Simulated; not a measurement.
## CsCl-type SrCd

**What was measured.** A cell as deposited of cubic SrCd (space group Pm-3m), temperature not stated, from the Crystallography Open Database (1954), has a = 4.003 Å and 32.07 Å³/atom.

The computed numbers are results of PBE, scalar-relativistic (no spin polarisation) in a plane-wave PAW code at 420 eV, Γ-centred 8×8×8 mesh, 0.05 eV Gaussian smearing. The datasets are the program's generated set soft_2.

```
Sr Cd
1.0
     4.06267    0.00000    0.00000
     0.00000    4.06267    0.00000
     0.00000    0.00000    4.06267
Sr Cd
1 1
Cartesian
  0.0000 0.0000 0.0000
  2.0313 2.0313 2.0313
```

The start was a prototype's sites filled with these elements; the Crystallography Open Database holds the compound in this structure.

The geometry was relaxed with PBE and stays fixed; the gap of the first row includes a band path, the others are on their meshes. A negative pressure means that the level wants a smaller cell.

| level | k-mesh | gap (eV) | P (GPa) | rough cost (core-min) |
| --- | --- | --- | --- | --- |
| PBE | 8×8×8 | metal | 0.0 | – |
| r²SCAN | 8×8×8, 500 eV | metal | -0.6 | 0.08 |
| HSE06 | 6×6×6 | metal | 0.4 | 0.9 |
| PBE with spin–orbit coupling | 8×8×8 | metal | 0.0 | 0.22 |

Problem. What do the gap and the pressure become under LDA (8×8×8)?

Solution. Gap zero (metallic), pressure -3.2 GPa; cost of the order of 2 core-seconds.

Problem. Give the gap and the pressure for PBEsol (8×8×8).

Solution. Gap zero (metallic), pressure -1.7 GPa; cost about 2.1 core-seconds.

**Reading the ladder.**

To first order a pressure P at this geometry moves the equilibrium volume by ΔV/V ≈ P/B0, with B0 = 25 GPa from PBE's equation of state: r²SCAN −0.59/25.4 = −2.3 %, about 32.7 Å³/atom; PBEsol −1.70/25.4 = −6.7 %, about 31.3 Å³/atom; HSE06 0.44/25.4 = +1.7 %, about 34.1 Å³/atom (from 33.53). These are estimates, not relaxations, and those over 6 % overshoot where the cell shrinks, since it stiffens.

The pressures rise from LDA over PBEsol to PBE. The gradient terms favour an uneven density and so weaken the binding; PBEsol's are smaller than PBE's, and LDA has none.

**Against experiment.** PBE gives 4.063 Å and 33.53 Å³/atom, +4.5 % in volume (+1.5 % in length) from the database's cell. PBE usually overestimates volumes by a few per cent. The static lattice also lacks zero-point motion and thermal expansion, roughly 1.5 to 3.6 % in volume at 300 K (room temperature assumed) by Grüneisen's rule, γ·3k_BT/(B0·V0) with γ of 1 to 2.5, so its own overestimate is larger than the figure.

The hybrid's mesh is coarser. The hybrid's pressure is less tightly converged. Pressures are a third of the stress tensor's trace; costs are rough, on shared cores (Intel(R) Xeon(R) Platinum 8375C CPU @ 2.90GHz (Ice Lake)).
